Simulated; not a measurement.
# Zr under changes of volume

One of the cells (23.719 Å³/atom); the others are scaled copies at fixed shape and fractional positions:

```
Zr
1.0
    -1.81000    1.81000    1.81000
     1.81000   -1.81000    1.81000
     1.81000    1.81000   -1.81000
Zr
1
Cartesian
  0.0000 0.0000 0.0000
```

This isn't the form of Zr at room conditions, which is hcp.

```yaml
Program: an electronic-structure code
Functional: PBE
Potentials_or_basis: PseudoDojo standard (PBE files)
Cutoff: 898 eV
Density_cutoff: 3592 eV
k_mesh: 10 × 10 × 10
Occupations: fermi-dirac, width 0.05 eV
Spin: no spin polarisation
```

```tsv
volume (Å³/atom)	energy over the lowest point (meV/atom)	pressure (GPa)
22.296	2.05	1.8
22.770	0.00	-0.1
23.245	3.11	-1.7
23.719	10.80	-3.3
24.193	?	?
24.668	38.63	-6.0
25.142	58.35	-7.3
```

Task: What does the run at 24.193 Å³/atom give?

Result: Energy over the lowest point 22.71 meV/atom; pressure -4.7 GPa.

Worked out: A Birch-Murnaghan fit of order 3 (a polynomial in V^(-2/3)) to the other rows has its minimum at 22.71 Å³/atom with B0 = V·E''(V) = 81 GPa (rough, since the energies scatter). It gives 22.71 meV/atom at 24.193 Å³/atom, against the run's 22.71, and -dE/dV = -4.7 GPa, against -4.7.

Energies are extrapolated to zero smearing.

Cost: 7 timed runs behind this (PBE single point) took 0.77 to 1.1 s of wall time each (median 0.9 s), on 2 threads of Arm Neoverse V2. Launch command: `dft run input.yaml --threads 2 --pin off --max-ram 5632MiB --backend cpu --events-out ev --progress --plain --runs-dir out`. The hosts were shared with other jobs. The program was a development build.
